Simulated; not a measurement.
# CuPt: pressure against volume

CuPt, R-3m, a = 2.720 Å, c = 12.756 Å. The structure is a Materials Project entry; whether it is the stable form wasn't checked. The program: r2SCAN, PAW, 500 eV, Γ-centred 18×18×18 mesh on 2 atoms, Gaussian smearing 0.10 eV; no spin polarisation. Shape and atoms are relaxed at each volume; pressure is positive in compression.

```
V (Å³/atom) P (GPa)
     11.983        ?
     12.392    26.19
     12.800    15.79
     13.209     7.16
     13.617     0.00
     14.026    -5.94
     14.434   -10.84
     14.979   -16.07
```

Problem. Take V0 = 13.617 Å³/atom, fit the third-order Birch–Murnaghan form to the other rows, and predict the missing pressure.

Solution. With the Eulerian strain f = ½[(V0/V)^(2/3) − 1] and y = P/[3f(1 + 2f)^(5/2)], the form is the line y = B0 + 1.5 B0 (B0′ − 4) f. Rows (f, y): 0.03243, 230.1; 0.02106, 225.4; 0.01024, 221.6; -0.00977, 212.9; -0.01905, 209.0; -0.03079, 203.9. Means f = 0.0006867, y = 217.15; Σ(Δf)² = 0.003004, ΣΔfΔy = 1.244; the slope is their ratio. y = 216.9 + 414.2 f GPa, so B0 = 216.9 GPa and B0′ = 4 + 2 × (414.2)/(3 × 216.9) = 5.27. At V = 11.983, f = 0.04448, y = 235.32 and P = 38.86 GPa. The run gave 38.71 GPa, so the fit is 0.15 GPa too high, a small miss on the scale of the series.

Spin–orbit coupling is left out, which can shift energies with elements as heavy as these.

Cost: 8 runs of about 10 core-minutes in all, on Intel Xeon 6975P-C (Granite Rapids) (shared hosts).